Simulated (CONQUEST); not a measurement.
# InP (F-43m) in CONQUEST: settings compared

One crystal, InP, is run at these levels: PBEsol, LDA, B86bPBE; tasks: single point, relaxation of the atoms.

Everything below comes from runs of CONQUEST 1.3. Logs are shortened: lines on timing, memory, paths and dates and some standing lists are left out, and cuts for length are marked.

### Step 1. The undisturbed crystal

The structure is cubic, space group F-43m (No. 216). Conventional cell: a = 5.861 Å, b = 5.861 Å, c = 5.861 Å, α = 90.00°, β = 90.00°, γ = 90.00°. In (site symmetry -43m) has 4 P at 2.54 Å as nearest neighbours. Around P (site symmetry -43m) lie 4 In at 2.54 Å.

### Step 2. Single point, PBEsol (atoms moved at random, drawn with an rms of 0.05 Å)

The input, Conquest_input:

```
IO.Title InP
IO.Coordinates coords.dat
IO.FractionalAtomicCoords F
IO.Iprint 2
IO.Iprint_init 1
General.NumberOfSpecies 2
General.PseudopotentialType hamann
AtomMove.TypeOfRun static
AtomMove.FullStress T
Grid.GridCutoff 120
DM.SolutionMethod diagon
Diag.MPMesh T
Diag.GammaCentred T
Diag.MPMeshX 5
Diag.MPMeshY 5
Diag.MPMeshZ 4
Diag.kT 0.00734986
minE.SCTolerance 1e-6
Diag.SmearingType 1
Diag.MPOrder 1
SC.MaxIters 100
IO.AtomChargeOutput T
%block ChemicalSpeciesLabel
1 114.820 In
2 30.970 P
%endblock
```

The input, coords.dat:

```
    7.8316918409     0.0000000000     0.0000000000
    0.0000000000     7.8316918409     0.0000000000
    0.0000000000     0.0000000000    11.0756848164
4
  3.8200016757   3.9783428213   5.5341763565 1 T T T
  7.7358475961   0.0624969009  11.0720187648 1 T T T
  0.1241362315   3.9534576205   2.7763363751 2 T T T
  4.0399821520   0.0376117001   8.3141787833 2 T T T
```

Potentials or basis: PseudoDojo NC PBEsol, DZP, grid cutoff 120 Ha.

Run with:

```console
$ Conquest
```

The log of the run:

```text
Simulation cell dimensions:     7.8317 a0 x     7.8317 a0 x    11.0757 a0

      Atomic coordinates (a0)
         Atom         X         Y         Z  Species
            1    3.8200    3.9783    5.5342        1
            2    7.7358    0.0625   11.0720        1
            3    0.1241    3.9535    2.7763        2
            4    4.0400    0.0376    8.3142        2

         Monkhorst-Pack mesh:   5 x   5 x   4 gamma-centred
        This calculation includes non-local pseudopotentials,
         with a maximum core radius of      8.31263461

    Job title: InP
    Job to be run: static calculation

    Ground state search:
      Support functions represented with PAO basis
      1:1 PAO to SF mapping
      Non-spin-polarised electrons
      Solving for the K matrix using diagonalisation
      Using order  1 Methfessel-Paxton smearing

    Integration grid size:     40 x   40 x   60

    Integration grid spacing:  0.196 a0 x 0.196 a0 x 0.185 a0

    Number of species:  2
    --------------------------------------------------------
    |   #  mass (au)  Charge (e)  SF Rad (a0)  NSF  Label  |
    --------------------------------------------------------
    |   1    114.820      13.000        8.615   18  In     |
    |   2     30.970       5.000        7.049   13  P      |
    --------------------------------------------------------
          SCF tolerance:                 0.00000100
          SCF iterations:               100

    LibXC version:  6. 2. 2
    Using the GGA functional Perdew, Burke & Ernzerhof SOL
    Using the GGA functional Perdew, Burke & Ernzerhof SOL

           radial cut-off to be used is taken to be max PAO cut-off radius for this species:    8.312635

           greatest ang. mom. for making density from PAOs:  2

           radial cut-off to be used is taken to be max PAO cut-off radius for this species:    6.725484

           greatest ang. mom. for making density from PAOs:  2
    Minimum blocs/proc is     1500. Maximum blocs/proc is     1500
    set_atom_dens: In set_atomic_density, electrons :      36.000000000000
 matrix_size & matrix_size_padH =           62          62

    Screened ion int: energy:    -111.008450779939 Ha

    new_SC_potl: Starting.  Tolerance:  0.10000E-05

    PulayMixSC: Starting Pulay mixing, A_up =  0.500 A_dn =  0.500
    PulayMixSC: Spin non-polarised calculation.
          Harris-Foulkes Energy            :      -146.464537799392758 Ha
          GroundState Energy (kT --> 0)    :      -146.464523807106531 Ha
          Free Energy (E-TS)               :      -146.464516810963403 Ha
          DFT Total Energy                 :      -146.390605303620475 Ha
          Total number of electrons        :        36.000000000000021
    PulayMixSC: Pulay iteration     1 residual:              0.28993E-02
          Harris-Foulkes Energy            :      -146.431516557696995 Ha
          GroundState Energy (kT --> 0)    :      -146.431502706643386 Ha
          Free Energy (E-TS)               :      -146.431495781116610 Ha
          DFT Total Energy                 :      -146.429701995962205 Ha
          Total number of electrons        :        36.000029201517840
    PulayMixSC: Pulay iteration     2 residual:              0.97273E-03
          Harris-Foulkes Energy            :      -146.430597152141843 Ha
          GroundState Energy (kT --> 0)    :      -146.430583452536780 Ha
          Free Energy (E-TS)               :      -146.430576602734249 Ha
          DFT Total Energy                 :      -146.430487810679182 Ha
          Total number of electrons        :        36.000042589684099
    PulayMixSC: Pulay iteration     3 residual:              0.43687E-03
          Harris-Foulkes Energy            :      -146.430504692444430 Ha
          GroundState Energy (kT --> 0)    :      -146.430490761416053 Ha
          Free Energy (E-TS)               :      -146.430483795901864 Ha
          DFT Total Energy                 :      -146.430501902243350 Ha
          Total number of electrons        :        36.000056904535064
    PulayMixSC: Pulay iteration     4 residual:              0.43591E-04
          Harris-Foulkes Energy            :      -146.430503128666146 Ha
          GroundState Energy (kT --> 0)    :      -146.430489197476504 Ha
          Free Energy (E-TS)               :      -146.430482231881683 Ha
          DFT Total Energy                 :      -146.430503123496464 Ha
          Total number of electrons        :        36.000057702001627
    PulayMixSC: Pulay iteration     5 residual:              0.50568E-05
          Harris-Foulkes Energy            :      -146.430502915264753 Ha
          GroundState Energy (kT --> 0)    :      -146.430489001130013 Ha
          Free Energy (E-TS)               :      -146.430482044062643 Ha
          DFT Total Energy                 :      -146.430502913232488 Ha
          Total number of electrons        :        36.000058421521615
    PulayMixSC: Pulay iteration     6 residual:              0.89689E-06
    PulayMixSC: Reached SCF tolerance of  0.89689E-06 after      6 iterations
      | Number of electrons      =        36.000058
      |* band energy as 2Tr[K.H] =       -20.065561038962375 Ha
      |  screened ion-ion energy =      -111.008450779939068 Ha
      |  Ha correction           =         0.854507256221561 Ha
      |  XC correction           =       -16.211005832745869 Ha
      | GS Energy with kT -> 0   =      -146.430489001130013 Ha
      | Free Energy as E-TS      =      -146.430482044062643 Ha
      |* Harris-Foulkes energy   =      -146.430502915264753 Ha
      |* DFT total energy        =      -146.430502913232488 Ha
      |  estimated accuracy      =        -0.000000002032266 Ha

    force: Forces on atoms (Ha/a0)
    force:  Atom   X              Y              Z
    force:     1   0.0203079950  -0.0020580043   0.0045845131
    force:     2   0.0203079950  -0.0020580043   0.0045845131
    force:     3  -0.0203027455   0.0020967334  -0.0045955265
    force:     4  -0.0203027455   0.0020967334  -0.0045955265

    force: Maximum force :        0.02030799(Ha/a0) on atom         2 in x direction
    force: Force Residual:        0.02092109 Ha/a0
    force: Total stress:         -2.21653302    -0.06157023    -3.37878834 GPa
                            -0.06157023    -0.91643551    -0.35726290
                            -3.37878834    -0.35726290    -1.61619461
    force: Average pressure:      1.58305438 GPa

    force: Finished force
    get_E_and_F: Change in energy during last step of electronic optimisation:  0.21340E-06

    BIBLIOGRAPHY: Please consider citing the following references in the conquest.bib file

    CONQUEST:         Bowler2002pt, Miyazaki2004, Nakata2020
    Basis:            Bowler2019
    DM:               Bowler:2006xr
    Pseudopotentials: Hamann2013, Bowler2019
    XC references from LibXC:
```

It took 31 s on 1 thread of Intel Xeon 6975P-C (Granite Rapids), shared host; peak memory 0.76 GiB.

Results:

```
Free energy            : -3984.5764 eV
Pressure               : 1.6 GPa
Largest force          : 1.076 eV/Å
Band gap on the k mesh : 0.46 eV
Mulliken charges       : In +0.92; P -0.92 e
```

Forces in eV/Å, atoms in the order of the input:
```
In   1.044 -0.106  0.236
In   1.044 -0.106  0.236
P   -1.044  0.108 -0.236
P   -1.044  0.108 -0.236
```

Caveat: Mulliken charges move with the basis; spin-orbit coupling is left out, which moves the levels of the heavy elements; an odd mesh through Γ misses points on the zone boundary, where band edges often lie; the basis of atomic orbitals isn't converged, which shifts pressures, moduli and gaps.

### Step 3. Single point, LDA, collinear spin, antiferromagnetic start (volume scaled by 1.04)

The input, Conquest_input:

```
IO.Title InP
IO.Coordinates coords.dat
IO.FractionalAtomicCoords T
IO.Iprint 2
IO.Iprint_init 1
General.NumberOfSpecies 3
General.PseudopotentialType hamann
AtomMove.TypeOfRun static
AtomMove.FullStress T
Grid.GridCutoff 60
DM.SolutionMethod diagon
Diag.MPMesh T
Diag.GammaCentred T
Diag.MPMeshX 5
Diag.MPMeshY 5
Diag.MPMeshZ 4
Diag.kT 0.00099223
minE.SCTolerance 1e-3
SC.MaxIters 100
IO.AtomChargeOutput T
Spin.SpinPolarised T
Spin.FixSpin F
SC.LinearMixingFactor 0.3
SC.MaxPulay 8
AtomMove.CalcStress F
General.NeutralAtomProjector T
%block ChemicalSpeciesLabel
1 114.820 In_1
2 114.820 In_2
3 30.970 P
%endblock
%block In_1
Atom.SpinNeUp 6.7500
Atom.SpinNeDn 6.2500
%endblock
%block In_2
Atom.SpinNeUp 6.2500
Atom.SpinNeDn 6.7500
%endblock
%block P
Atom.SpinNeUp 2.5000
Atom.SpinNeDn 2.5000
%endblock
```

The input, coords.dat:

```
    7.9347522351     0.0000000000     0.0000000000
    0.0000000000     7.9347522351     0.0000000000
    0.0000000000     0.0000000000    11.2214342259
4
  0.0000000000   0.0000000000   0.0000000000 1 T T T
  0.5000000000   0.5000000000   0.5000000000 2 T T T
  0.0000000000   0.5000000000   0.2500000000 3 T T T
  0.5000000000   0.0000000000   0.7500000000 3 T T T
```

Potentials or basis: PseudoDojo NC LDA, SZP, grid cutoff 60 Ha.

Run with:

```console
$ Conquest
```

Run time: 20 s. Hardware: 1 thread of Intel Xeon 6975P-C (Granite Rapids), shared host; peak memory 0.43 GiB.

The run converged, but some of its settings lie outside the range that counts as converged (typed here: AtomMove.CalcStress = F; General.NeutralAtomProjector = T; minE.SCTolerance = 1e-3), so its numbers aren't taken as properties of the crystal.

Results:

```
Free energy            : -3982.8518 eV
Band gap on the k mesh : 0.50 eV
Net moment             : 0.00 μB per cell
Mulliken charges       : In +0.50; P -0.50 e
```

Caveat: the atomic basis is small; Mulliken charges move with the basis; spin-orbit coupling is left out, which moves the levels of the heavy elements; an odd mesh through Γ misses points on the zone boundary, where band edges often lie; the basis of atomic orbitals isn't converged, which shifts pressures, moduli and gaps.

### Step 4. Relaxation of the atoms, B86bPBE (atoms moved at random, drawn with an rms of 0.15 Å)

The input, Conquest_input:

```
IO.Title InP
IO.Coordinates coords.dat
IO.FractionalAtomicCoords T
IO.Iprint 2
IO.Iprint_init 1
General.NumberOfSpecies 2
General.PseudopotentialType hamann
General.FunctionalType -105130
General.DifferentFunctional T
AtomMove.TypeOfRun cg
AtomMove.FullStress T
Grid.GridCutoff 80
DM.SolutionMethod diagon
Diag.MPMesh T
Diag.GammaCentred T
Diag.MPMeshX 4
Diag.MPMeshY 4
Diag.MPMeshZ 3
Diag.kT 0.00183747
minE.SCTolerance 1e-6
SC.MaxIters 100
IO.AtomChargeOutput T
AtomMove.NumSteps 30
AtomMove.WriteExtXYZ T
AtomMove.OutputFreq 1
AtomMove.WriteXSF F
AtomMove.MaxForceTol 5e-4
AtomMove.CGLineMin backtrack
%block ChemicalSpeciesLabel
1 114.820 In
2 30.970 P
%endblock
```

The input, coords.dat:

```
    7.8316918409     0.0000000000     0.0000000000
    0.0000000000     7.8316918409     0.0000000000
    0.0000000000     0.0000000000    11.0756848164
4
  0.0175170000   0.0253880000   0.9932080000 1 T T T
  0.5175170000   0.5253880000   0.4932080000 1 T T T
  0.4362345000   0.0115035000   0.7458495000 2 T T T
  0.9362345000   0.5115035000   0.2458495000 2 T T T
```

Potentials or basis: PseudoDojo NC LDA, SZ, grid cutoff 80 Ha.

Run with:

```console
$ Conquest
```

It took 44 s on 1 thread of AMD EPYC 9B45 (Zen 5), shared host; peak memory 0.21 GiB.

The run converged. Its results:

```
Free energy                  : -4000.0441 eV
Energy gained by relaxing    : 340.5 meV/atom
Ionic steps                  : 12
Pressure after relaxing      : 7.0 GPa
Largest force after relaxing : 0.025 eV/Å
Band gap on the k mesh       : 1.02 eV
Mulliken charges             : In +0.64; P -0.64 e
```

Forces in eV/Å, atoms in the order of the input:
```
In   0.023  0.008 -0.005
In   0.023  0.008 -0.005
P   -0.022 -0.005  0.001
P   -0.022 -0.005  0.001
```

Step by step:
| step | energy change (eV) | largest force (eV/Å) |
| --- | --- | --- |
| 1 | 0.0000 | 4.5869 |
| 2 | -0.6779 | 2.7502 |
| 3 | -1.0487 | 1.6123 |
| 4 | -1.2044 | 1.1292 |
| 5 | -1.2923 | 0.7951 |
| 6 | -1.3371 | 0.5063 |
| 7 | -1.3540 | 0.2946 |
| 8 | -1.3594 | 0.1767 |
| 9 | -1.3612 | 0.1066 |
| 10 | -1.3619 | 0.0647 |
| 11 | -1.3621 | 0.0418 |
| 12 | -1.3622 | 0.0247 |

Final structure:
```xyz
4
Lattice="4.1444 0.0000 0.0000 0.0000 4.1444 0.0000 0.0000 0.0000 5.8610" Properties=species:S:1:pos:R:3 pbc="T T T"
In    4.0475    0.0768    5.8289
In    1.9753    2.1490    2.8984
P     1.9779    0.0770    4.3635
P     4.0501    2.1492    1.4330
```

Caveat: the potentials were made for another functional, which shifts forces and pressure; the atomic basis is small; Mulliken charges move with the basis; spin-orbit coupling is left out, which moves the levels of the heavy elements; an odd mesh through Γ misses points on the zone boundary, where band edges often lie; the basis of atomic orbitals isn't converged, which shifts pressures, moduli and gaps.
